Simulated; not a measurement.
# Si₃Mo₅ — Mo-97 nuclear quadrupole resonance

Cell: a computed structure from the Materials Project (it need not be an observed phase).

Space group P6_3/mcm (No. 193); a = 7.3200, c = 5.0677 Å, γ = 120.00°.

| site | Wyckoff | site symmetry | x | y | z |
| --- | --- | --- | --- | --- | --- |
| Si | 6g | m2m | 0.3929 | 0.3929 | 0.7500 |
| Mo7 | 4d | 3.2 | 0.6667 | 0.3333 | 0.0000 |
| Mo11 | 6g | m2m | 0.7602 | 0.7602 | 0.7500 |

One atom of each set is listed.

Level of theory: DFT, r2SCAN, plane waves and PAW, scalar-relativistic, 500 eV cutoff, Γ-centred 5×5×7 k-points, Fermi–Dirac smearing 0.05 eV.

Mo-97: I = 5/2, Q = 255.0 mb (year-2017 value). Static lattice, zero field.

Sites with a gradient: Mo7 (4 atoms; 2 Mo at 2.53 Å, 6 Si at 2.59 Å); Mo11 (6 atoms; 5 Si at 2.51–2.77 Å, 10 Mo at 3.04–3.11 Å).

(1) The simulated spectrum has lines at 5.14, 6.27, 8.86, 10.3 MHz. Sort them into the sets that belong together, and say which site each set most likely comes from.

Answers

(1) For I = 5/2 and η = 0 the lines are 3|C_Q|/20 and twice that; η pulls their ratio below 2. Mo7: 5.14, 10.3 MHz (|C_Q| = 34.3 MHz, η = 0.00). Mo11: 6.27, 8.86 MHz (|C_Q| = 31.3 MHz, η = 0.60).

The sites follow from the calculation. An axis of threefold or higher order runs through Mo7, so V_zz lies along it and η is zero.

At this cell the principal stresses reach 5 GPa in size with r2SCAN, which can matter for small gradients. The run finds no gap above 0.1 eV (a metal, or nearly one), so the gradients can move by 10 % or more with the k-mesh. Without spin–orbit coupling (the program notes it for Mo) the gradients can shift by some per cent, and by up to a factor of two, as the program warns.

Time and hardware: the run behind this (16 atoms in its input) took 74 s (wall time) on one thread of Arm Neoverse V2. The command was `dft run input.yaml --threads 1 --pin off --max-ram 2560MiB --backend cpu --events-out ev --progress --plain --runs-dir out`. The host was shared with other jobs. The program was a development build.
